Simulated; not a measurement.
# PrSi2Rh2 (I4/mmm): a series of runs

The runs below take PrSi2Rh2 through band structure, with PBEsol.

Program: an electronic-structure code. These are calculated values, not measurements. Logs are shortened: lines on timing, memory, paths and dates and some standing lists are left out, and cuts for length are marked.

### Step 1. Starting point

Symmetry: I4/mmm, No. 139, tetragonal system. Conventional cell: a = 4.106 Å, b = 4.106 Å, c = 10.182 Å, α = 90.00°, β = 90.00°, γ = 90.00°. Pr (site symmetry 4/mmm) is surrounded by 8 Si at 3.18 Å and 8 Rh at 3.27 Å. Rh (site symmetry -4m2) has 4 Si at 2.41 Å as nearest neighbours. Si (site symmetry 4mm) has 4 Rh at 2.41 Å and 1 Si at 2.58 Å as nearest neighbours.

The cell is a database's computed one.

### Step 2. Band structure, PBEsol, collinear spin, ferromagnetic start

The input, input.yaml:

```yaml
crystal:
  lattice:
    - [-2.0532418317, 2.0532418317, 5.0911642114]
    - [2.0532418317, -2.0532418317, 5.0911642114]
    - [2.0532418317, 2.0532418317, -5.0911642114]
  atoms:
    - { symbol: Pr, position: [0.0, 0.0, 0.0], spin: 2.0 }
    - { symbol: Rh, position: [0.25, 0.75, 0.5], spin: 0.6 }
    - { symbol: Rh, position: [0.75, 0.25, 0.5], spin: 0.6 }
    - { symbol: Si, position: [0.37338464, 0.37338464, 0.0] }
    - { symbol: Si, position: [0.62661536, 0.62661536, 0.0] }
hamiltonian:
  xc: pbesol
  pseudopotentials: { kind: paw }
magnetization:
  spin_polarized: true
kpoints:
  mp_grid: { grid: [9, 9, 9] }
  band_path:
    path:
      - [[0.0, 0.0, 0.0], [0.0, 0.0, 0.5], [-0.0813234888, 0.0813234888, 0.5], [-0.2906617444, 0.2906617444, 0.2906617444], [0.0, 0.0, 0.0], [0.5, 0.5, -0.5], [0.2906617444, 0.7093382556, -0.2906617444], [0.0, 0.5, 0.0], [0.25, 0.25, 0.25], [0.5, 0.5, -0.0813234888], [0.5, 0.5, -0.5]]
      - [[0.0, 0.0, 0.5], [0.25, 0.25, 0.25]]
    npoints: 14
scf:
  occupations: { method: fermi_dirac, width: 0.05 }
  n_extra_bands: 12
output:
  forces: true
  stress: true
  eigenvalues: true
  fatbands: true
  write_density: true
  write_potential: true
  elf: true
  volumetric_format: npy
```

Potentials or basis: built-in PAW.

Run with:

```sh
> dft run input.yaml --threads 2 --pin off --max-ram 5632MiB --backend cpu --events-out ev --progress --plain --runs-dir out
```

Output:

```text
Warning: where an SCF of this run starts from atoms to list the orders of its open shells, Pr (site 0, from 0) starts with 2.02 μB on its 4f shell, in the place of the 2.00 μB that the deck gives it: an open f shell starts with all that it can hold by Hund's first rule. To start from spheres of the given moment, type scf.initial_density.shell_occupations: []
Warning: RAYON_NUM_THREADS=2 ignored (pool sized by the plan → 2); use --threads N
Pr: projections on atomic orbitals take those of the free atom [Kr 4d10] 4f3 5s2 5p6 5d0 6s2, of charge +0.00 (hamiltonian.pseudopotentials.projection_atoms); the dataset's partial waves leave at most 1.4e-3 of an orbital's norm unspanned inside its sphere
scf.n_extra_bands = 12 over 28 filled bands (N_el = 55.0): the run solves 40 bands
Engine: dft, x86_64-unknown-linux-gnu
Pseudopotentials: kind: paw
Pseudopotential: Pr, paw, valence charge 13, recommended cutoff 420 eV (normal), Pr.paw
Pseudopotential: Rh, paw, valence charge 17, recommended cutoff 420 eV (normal), Rh.paw
Pseudopotential: Si, paw, valence charge 4, recommended cutoff 420 eV (normal), Si.paw
Functional definition: PBEsol
  exchange = pbesol_x
  correlation = pbesol_c
Crystal: 5 atoms, lattice volume = 85.853 Å³
Basis set: ecut = 420 eV, 1677 PW (Γ), exchange–correlation on 80×80×80 points (8 copies of the dense FFT grid, shifted against one another)
Bands: 40, of which v1, the nominal top of the filled ones, is band 28 counted from 1 (27 counted from 0)
Symmetry: 16 space group operations
Space group: I4/mmm (ITA 139), of the structure as read, at distance tolerance 4.4e-5 Å
Magnetic group: BNS 139.531 (UNI 1191), of the structure as read, at distance tolerance 4.4e-5 Å
k-points: 75 of 729
Non-local potential: Pr, projectors of the file, l = 0: 3, l = 1: 2, l = 2: 2, l = 3: 3
Non-local potential: Rh, projectors of the file, l = 0: 3, l = 1: 2, l = 2: 2, l = 3: 1
Non-local potential: Si, projectors of the file, l = 0: 2, l = 1: 2, l = 2: 2
PAW form: soft (Blöchl's): semilocal exchange-correlation on the pseudo side does not see the compensation charge
PAW frozen core: Pr, regenerated for the run's functional, and the local potential with it (the file was generated under x = pbe(κ = 0.804, μ = 0.2195149727645171), c = pbe(β = 0.06672455060314922))
PAW frozen core: Rh, regenerated for the run's functional, and the local potential with it (the file was generated under x = pbe(κ = 0.804, μ = 0.2195149727645171), c = pbe(β = 0.06672455060314922))
PAW frozen core: Si, regenerated for the run's functional, and the local potential with it (the file was generated under x = pbe(κ = 0.804, μ = 0.2195149727645171), c = pbe(β = 0.06672455060314922))
PAW one-centre angular grid: Pr, 590 points (default); XC on 64 Gauss nodes
PAW one-centre angular grid: Rh, 590 points (default); XC on 64 Gauss nodes
PAW one-centre angular grid: Si, 110 points (default); XC on 64 Gauss nodes
Initial density: superposition of atomic densities (chi_scale 0.1, normalization cell, long waves kept (reshape's long-wave potential 0.00 eV rms))
Starting moments: Σ|m| = 3.2 μB on 3 of 5 sites
Initial wavefunctions: pseudopotential atomic-orbital guess
Functional: x = pbesol(κ = 0.804, μ = 0.12345679012345678), c = pbesol(β = 0.046)
SCF iter   1: F=—  HF=-20776.853385 eV  |F-HF|=—  |Δ(HF+E_count)|=         —  Δρ=7.82e-2 (↑7.82e-2 ↓4.99e-2)  dr2=1.86e1  dr2_m=6.19e-1  M=2.254 μB ∫|m|=2.339 μB  β_m=0.30  ethr=3.10e-3  ⟨swp⟩=6.2  Hψ=23300  notcnv=0  defer=2
Mixer restart at iter 1: flushing history
preconditioner: auto → Kerker (q_TF=auto, 2.533 Å⁻¹)  [metal: Δε(μ)=0.014 eV  Ē_g=7.636 eV  σ=0.050 eV  W_gap=0.07  n_scr=32 (ndim 8)  ℏωp=24.4 eV  f_vac=0.000  D(μ)=4.01/eV (n_scr^D=32)]
spin=Collinear: Kerker preconditioning applied to the charge; magnetization (m = ρ↑ − ρ↓) channel mixes plain (no charge-response kernel on spin).
SCF iter   2: F=—  HF=-20772.644220 eV  |F-HF|=—  |Δ(HF+E_count)|=    4.21e0  Δρ=4.68e-2 (↑4.68e-2 ↓2.67e-2)  dr2=6.95e0  dr2_m=3.18e-1  M=2.248 μB ∫|m|=2.318 μB  β_m=0.48  ethr=3.10e-3  ⟨swp⟩=3.0  Hψ=13568  notcnv=0  defer=281
SCF iter   3: F=—  HF=-20768.104846 eV  |F-HF|=—  |Δ(HF+E_count)|=    4.54e0  Δρ=1.40e-2 (↑1.40e-2 ↓1.10e-2)  dr2=1.12e0  dr2_m=2.59e-2  M=2.248 μB ∫|m|=2.311 μB  β_m=0.74  ethr=3.10e-3  ⟨swp⟩=3.2  Hψ=13731  notcnv=0  defer=345
SCF iter   4: F=—  HF=-20767.313286 eV  |F-HF|=—  |Δ(HF+E_count)|=   7.92e-1  Δρ=4.58e-3 (↑3.20e-3 ↓4.58e-3)  dr2=1.66e-1  dr2_m=3.20e-3  M=2.249 μB ∫|m|=2.327 μB  β_m=0.87  ethr=2.05e-3  ⟨swp⟩=3.5  Hψ=11349  notcnv=0  defer=329
SCF iter   5: F=—  HF=-20767.350774 eV  |F-HF|=—  |Δ(HF+E_count)|=   3.75e-2  Δρ=3.63e-3 (↑3.63e-3 ↓2.79e-3)  dr2=6.08e-2  dr2_m=1.90e-3  M=2.199 μB ∫|m|=2.284 μB  β_m=0.93  ethr=3.01e-4  ⟨swp⟩=3.5  Hψ=10858  notcnv=0  defer=317
SCF iter   6: F=—  HF=-20767.154111 eV  |F-HF|=—  |Δ(HF+E_count)|=   1.97e-1  Δρ=1.75e-3 (↑1.75e-3 ↓1.23e-3)  dr2=1.06e-2  dr2_m=1.23e-4  M=2.172 μB ∫|m|=2.256 μB  β_m=0.97  ethr=1.11e-4  ⟨swp⟩=2.9  Hψ=11194  notcnv=0  defer=318
SCF iter   7: F=—  HF=-20767.196284 eV  |F-HF|=—  |Δ(HF+E_count)|=   4.22e-2  Δρ=1.73e-3 (↑1.73e-3 ↓8.19e-4)  dr2=8.87e-3  dr2_m=3.13e-4  M=2.166 μB ∫|m|=2.245 μB  β_m=0.98  ethr=1.92e-5  ⟨swp⟩=2.1  Hψ=9823  notcnv=0  defer=318
SCF iter   8: F=—  HF=-20767.227008 eV  |F-HF|=—  |Δ(HF+E_count)|=         —  Δρ=1.25e-2 (↑1.25e-2 ↓1.81e-3)  dr2=2.75e-2  dr2_m=3.12e-2  M=2.117 μB ∫|m|=2.230 μB  β_m=0.98  ethr=1.61e-5  ⟨swp⟩=2.5  Hψ=11013  notcnv=0  defer=317
Mixer restart at iter 8: flushing history
iteration 8: the lowest order of the open f orbitals that was found in this iteration's bands is taken; no other order was found there
SCF iter   9: F=—  HF=-20767.355391 eV  |F-HF|=—  |Δ(HF+E_count)|=         —  Δρ=6.45e-3 (↑6.45e-3 ↓1.86e-3)  dr2=8.78e-2  dr2_m=5.90e-3  M=2.057 μB ∫|m|=2.159 μB  β_m=0.98  ethr=1.61e-5  ⟨swp⟩=2.3  Hψ=11491  notcnv=0  defer=312
Mixer restart at iter 9: flushing history
SCF iter  10: F=—  HF=-20767.369466 eV  |F-HF|=—  |Δ(HF+E_count)|=         —  Δρ=4.98e-3 (↑4.98e-3 ↓1.93e-3)  dr2=3.00e-2  dr2_m=6.03e-3  M=2.112 μB ∫|m|=2.204 μB  β_m=0.98  ethr=1.61e-5  ⟨swp⟩=3.4  Hψ=15392  notcnv=0  defer=306
Mixer restart at iter 10: flushing history
SCF iter  11: F=—  HF=-20767.379359 eV  |F-HF|=—  |Δ(HF+E_count)|=   9.89e-3  Δρ=1.21e-3 (↑1.21e-3 ↓9.63e-4)  dr2=3.60e-3  dr2_m=2.21e-4  M=2.110 μB ∫|m|=2.203 μB  β_m=0.88  ethr=1.61e-5  ⟨swp⟩=2.8  Hψ=11822  notcnv=0  defer=306
SCF iter  12: F=—  HF=-20767.375848 eV  |F-HF|=—  |Δ(HF+E_count)|=   3.51e-3  Δρ=1.62e-3 (↑1.62e-3 ↓2.90e-4)  dr2=2.59e-3  dr2_m=4.95e-4  M=2.125 μB ∫|m|=2.221 μB  β_m=0.94  ethr=6.55e-6  ⟨swp⟩=2.0  Hψ=10780  notcnv=0  defer=307
SCF iter  13: F=—  HF=-20767.378859 eV  |F-HF|=—  |Δ(HF+E_count)|=   3.01e-3  Δρ=1.30e-3 (↑1.30e-3 ↓2.43e-4)  dr2=1.90e-3  dr2_m=3.23e-4  M=2.132 μB ∫|m|=2.231 μB  β_m=0.97  ethr=4.71e-6  ⟨swp⟩=2.0  Hψ=10176  notcnv=0  defer=304
SCF iter  14: F=—  HF=-20767.379694 eV  |F-HF|=—  |Δ(HF+E_count)|=   8.36e-4  Δρ=6.70e-4 (↑6.70e-4 ↓1.04e-4)  dr2=5.20e-4  dr2_m=8.61e-5  M=2.136 μB ∫|m|=2.236 μB  β_m=0.89  ethr=3.46e-6  ⟨swp⟩=2.0  Hψ=10528  notcnv=0  defer=302
SCF iter  15: F=—  HF=-20767.379795 eV  |F-HF|=—  |Δ(HF+E_count)|=   1.00e-4  Δρ=8.67e-5 (↑8.67e-5 ↓6.23e-5)  dr2=2.67e-5  dr2_m=4.68e-7  M=2.138 μB ∫|m|=2.238 μB  β_m=0.94  ethr=9.45e-7  ⟨swp⟩=2.0  Hψ=10215  notcnv=0  defer=303
SCF iter  16: F=—  HF=-20767.381205 eV  |F-HF|=—  |Δ(HF+E_count)|=   1.41e-3  Δρ=6.54e-5 (↑6.54e-5 ↓1.94e-5)  dr2=3.55e-6  dr2_m=8.96e-7  M=2.138 μB ∫|m|=2.238 μB  β_m=0.97  ethr=4.86e-8  ⟨swp⟩=2.0  Hψ=9362  notcnv=0  defer=302
SCF iter  17: F=—  HF=-20767.381211 eV  |F-HF|=—  |Δ(HF+E_count)|=   6.71e-6  Δρ=1.96e-5 (↑1.96e-5 ↓4.27e-6)  dr2=3.97e-7  dr2_m=7.91e-8  M=2.137 μB ∫|m|=2.237 μB  β_m=0.99  ethr=6.45e-9  ⟨swp⟩=2.0  Hψ=9327  notcnv=0  defer=302
SCF iter  18: F=—  HF=-20767.381212 eV  |F-HF|=—  |Δ(HF+E_count)|=   4.97e-7  Δρ=4.05e-6 (↑4.05e-6 ↓1.94e-6)  dr2=2.04e-8  dr2_m=2.81e-9  M=2.137 μB ∫|m|=2.237 μB  β_m=0.99  ethr=7.22e-10  ⟨swp⟩=2.0  Hψ=9321  notcnv=0  defer=302
SCF iter  19: F=-20767.381212 eV  HF=-20767.381212 eV  |F-HF|=3.59e-8  |Δ(HF+E_count)|=   8.48e-9  Δρ=6.21e-6 (↑6.21e-6 ↓5.92e-7)  dr2=3.78e-8  dr2_m=7.55e-9  M=2.137 μB ∫|m|=2.237 μB  ethr=3.72e-11  ⟨swp⟩=10.8  Hψ=38639  notcnv=0
SCF 1 converged in 19 iterations: F = -20767.381212 eV  dr2 = 3.78e-8
NSCF: frozen V_eff on 156 k-points
SCF converged after 19 iterations
Magnetization: 2.1370 μB (28.5685 up, 26.4315 down)
Absolute magnetization: 2.2355 μB (∫|ρ↑−ρ↓|, with the PAW one-centre terms)
Spin contamination: 0.1039 ħ² per cell (⟨S²⟩ above its minimum at these occupations)
Per-site moments (μB) at R_I (Å): [(2.0217322174438173, 1.3105392920538315), (-0.012844129169315896, 0.992934675819232), (-0.012844129169315977, 0.992934675819232), (-0.00014307854587419826, 0.992934675819232), (-0.00014307854587422534, 0.9929346758192322)]
Free energy (F): -20767.381212 eV
Harris-Foulkes:  -20767.381212 eV  (|F-HF|=3.59e-8)
Internal energy: -20767.324443 eV  (E = F + TS)
E sigma→0 (E₀):  -20767.352828 eV
Entropy (-TS):   -0.056769 eV (-11.354 meV/atom)
Fermi energy:    15.327847 eV
--- Per-component energies (eV) ---
  E_band       = -319.481180
  E_kinetic    = 1579.689014
  E_local      = -5465.777958  (includes V_loc(G=0)·N_el)
  E_nonlocal   = 824.052380
  E_hartree    = 2096.955150
  E_xc         = -777.451441
  E_vxc        = -900.680971  (∫ρ·V_xc dr)
  E_paw        = -13596.754261  (= ΣΔE_a)
  E_vpaw       = -550.671691  (= ΣTr[D̂ρ^β])
  E_aug_tail   = 0.001677  (compensation charges beyond the density's cutoff)
  E_ewald      = -5428.950012
  E_core_change = 0.911007  (= ΣΔE_core)
  E_smearing   = -0.056769  (= −TS)
  E_closure    = 0.000000  (closes the sum)
  Σ components = -20767.381212   (vs F -20767.381212, Δ=0.00e0)
--- Forces (eV/Å), atoms counted from 1 ---
  atom   1  Pr     0.00000000     0.00000000    -0.00000000
  atom   2  Rh     0.00000000    -0.00000000     0.00000000
  atom   3  Rh     0.00000000     0.00000000     0.00000000
  atom   4  Si    -0.00000000     0.00000000     0.20023922
  atom   5  Si    -0.00000000     0.00000000    -0.20023922
  max |Σ_I F_I| component: 5.55e-17 eV/Å
--- Stress (GPa, compression-positive) ---
       -5.648105      -0.000000      -0.000000
       -0.000000      -5.648105       0.000000
        0.000000       0.000000      -5.301138
  P = ⅓ Tr σ = -5.5324 GPa (-55.324 kbar)
--- Band table (eV; the first three rows and the last of 150) ---
  k-point 0 ↑: bands = ["-63.4061", "-63.3776", "-31.4619", "-31.4619", "-31.2944", "-31.2944", "-31.2644", "-31.2260", "-20.4545", "-2.5066", "-2.3986", "-2.3986", "4.8799", "7.5141", "9.2098", "10.6452", "10.7829", "10.7829", "12.5658", "12.7350", "12.7350", "13.0308", "13.5949", "13.9373", "14.3097", "14.3097", "14.7014", "15.0002", "15.0002", "15.1421", "15.4137", "15.6766", "15.6766", "15.7449", "15.7905", "18.1940", "18.1940", "18.2776", "19.5746", "20.2676"]
  k-point 1 ↑: bands = ["-63.4045", "-63.3792", "-31.4645", "-31.4405", "-31.3168", "-31.2924", "-31.2620", "-31.2281", "-20.4509", "-2.4991", "-2.4455", "-2.4277", "5.1281", "7.5794", "9.4369", "10.4335", "10.9250", "10.9363", "11.9614", "12.3713", "13.0020", "13.2689", "13.5081", "13.7031", "13.7034", "14.3997", "14.6868", "15.0567", "15.0860", "15.3959", "15.5165", "15.6399", "15.6779", "15.7547", "15.8310", "16.6248", "18.5559", "19.0932", "19.9453", "20.2834"]
  k-point 2 ↑: bands = ["-63.4002", "-63.3834", "-31.4711", "-31.3864", "-31.3734", "-31.2876", "-31.2561", "-31.2336", "-20.4418", "-2.5438", "-2.5005", "-2.4811", "5.7091", "7.7368", "9.6348", "10.4072", "11.3101", "11.3476", "11.3526", "11.5677", "12.7781", "13.1379", "13.2433", "13.3102", "13.4338", "14.5041", "14.7236", "15.1742", "15.2907", "15.3724", "15.4551", "15.6631", "15.7515", "15.7834", "15.8749", "15.9021", "19.4283", "19.4417", "19.5944", "20.2236"]
  k-point 74 ↓: bands = ["-63.4149", "-63.3881", "-31.4626", "-31.4622", "-31.3052", "-31.3048", "-31.2831", "-31.2467", "-19.5323", "-1.8853", "-1.7202", "-1.6676", "6.0728", "6.4043", "9.6757", "10.5902", "10.5982", "10.7887", "11.5840", "12.0489", "12.3232", "12.5950", "13.8280", "14.4372", "14.4546", "15.5324", "15.8280", "16.5558", "16.5680", "16.6059", "16.6318", "16.9413", "16.9838", "17.0075", "17.2386", "18.3803", "18.6584", "19.2192", "19.2677", "19.3369"]
```

Run time: 48 s. Hardware: 2 threads of Intel Xeon Platinum 8488C (Sapphire Rapids), shared host; peak memory 0.81 GiB.

Results:

- Free energy: -20767.3812 eV
- Pressure: -5.5 GPa
- Band gap on the k mesh: none (metal or under the smearing width)
- Net moment: 2.14 μB per cell
- Absolute moment: 2.24 μB per cell
- Site moments: Pr +2.02; Rh -0.01; Si -0.00 μB

Levels at the corners of the path, in eV from the Fermi level:
Spin up:
| point | band 27 | band 28 | band 29 | band 30 | band 31 | band 32 |
| --- | --- | --- | --- | --- | --- | --- |
| Γ | -0.63 | -0.33 | -0.33 | -0.19 | 0.09 | 0.35 |
| X | -0.95 | -0.16 | -0.11 | 0.04 | 0.23 | 0.24 |
| Y | -0.97 | -0.15 | -0.08 | 0.09 | 0.23 | 0.25 |
| S | -0.35 | -0.12 | 0.02 | 0.21 | 0.34 | 0.43 |
| Γ | -0.63 | -0.33 | -0.33 | -0.19 | 0.09 | 0.35 |
| Z | -0.19 | -0.14 | -0.14 | 0.07 | 0.39 | 0.52 |
| S1 | -0.35 | -0.12 | 0.02 | 0.21 | 0.34 | 0.43 |
| N | -0.25 | -0.12 | -0.08 | 0.11 | 0.21 | 0.35 |
| P | -1.21 | -0.13 | -0.13 | 0.04 | 0.24 | 0.24 |
| Y1 | -0.97 | -0.15 | -0.08 | 0.09 | 0.23 | 0.25 |
| Z | -0.19 | -0.14 | -0.14 | 0.07 | 0.39 | 0.52 |
| X | -0.95 | -0.16 | -0.11 | 0.04 | 0.23 | 0.24 |
| P | -1.21 | -0.13 | -0.13 | 0.04 | 0.24 | 0.24 |
Spin down:
```
point  band 24  band 25  band 26  band 27  band 28  band 29  band 30  band 31
    Γ    -1.40    -0.92    -0.92    -0.42    -0.18     1.05     1.05     1.25
    X    -1.90    -1.88    -1.37    -0.81     0.51     0.58     1.11     1.19
    Y    -2.27    -1.91    -0.83    -0.83     0.51     0.67     1.17     1.19
    S    -2.59    -2.55     0.09     0.17     0.35     1.16     1.20     1.30
    Γ    -1.40    -0.92    -0.92    -0.42    -0.18     1.05     1.05     1.25
    Z    -0.33    -0.33    -0.18     0.20     1.24     1.30     1.31     1.35
   S1    -2.59    -2.55     0.09     0.17     0.35     1.16     1.20     1.30
    N    -2.73    -2.20    -1.37     0.06     1.00     1.18     1.18     1.36
    P    -1.89    -1.89    -1.08    -1.08     0.55     0.55     1.14     1.20
   Y1    -2.27    -1.91    -0.83    -0.83     0.51     0.67     1.17     1.19
    Z    -0.33    -0.33    -0.18     0.20     1.24     1.30     1.31     1.35
    X    -1.90    -1.88    -1.37    -0.81     0.51     0.58     1.11     1.19
    P    -1.89    -1.89    -1.08    -1.08     0.55     0.55     1.14     1.20
```

Caveat: the magnetic or orbital state may not be the lowest; spin-orbit coupling is left out, which moves the levels of the heavy elements; without U or exact exchange the f levels are misplaced, which can close gaps and shift moments and volumes; the PAW data sets come from PBE, with cores solved anew for the run's functional, which leaves a small shift of forces and pressure. The state reached can hang on the start; a lower one may exist.

(Part 1 of 2 ends here.)
